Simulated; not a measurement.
NaNiO2:

```
Ni Na O
1.0
     2.66500   -1.43000    0.00000
     2.66500    1.43000    0.00000
    -1.95766    0.00000    5.23600
Ni Na O
1 1 2
Direct
  0.00000 0.00000 0.00000
  0.50000 0.50000 0.50000
  0.72200 0.72200 0.20500
  0.27800 0.27800 0.79500
```

Base run:

```yaml
Program: an electronic-structure code
Functional: PBEsol
Potentials_or_basis: built-in PAW
Cutoff: "420 eV (not typed: the program's choice for these potentials)"
k_mesh: 11 × 11 × 5
Occupations: fermi-dirac, width 0.05 eV
Spin: no spin polarisation
```

Its results: band gap on the k mesh none (metal or under the smearing width); pressure -6.9 GPa; largest force 1.317 eV/Å.

**Question.** The run is repeated on the same cell with these changes: spin from no spin polarisation to collinear spin, ferromagnetic start. What comes out?

**Answer.** Band gap on the k mesh none (metal or under the smearing width); pressure -6.8 GPa; net moment 1.00 μB per cell; site moments Ni +0.72; Na +0.00; O +0.11 μB; largest force 1.233 eV/Å.

Caveats: semilocal functionals often make such compounds metallic where correlation or magnetic order opens a gap, which also shifts bond lengths; the PAW data sets come from PBE, with cores solved anew for the run's functional, which leaves a small shift of forces and pressure; an odd number of electrons without spin polarisation forces a metal (some runs); a magnetic or distorted state may lie lower (some runs); a cell with one magnetic atom can't hold antiferromagnetic order, which such compounds often take (some runs); forces of over 1 eV/Å show positions far from the minimum, so gaps and moduli don't describe the material at rest (some runs).

Of two timed runs behind this (PBEsol single point; inputs of 4 atoms), the shorter took 2.5 s of wall time and the longer 6.8 s, on 2 threads of Intel Xeon 6975P-C (Granite Rapids). Launch command: `dft run input.yaml --threads 2 --pin off --max-ram 5632MiB --backend cpu --events-out ev --progress --plain --runs-dir out`. The hosts were shared with other jobs. The program was a development build.
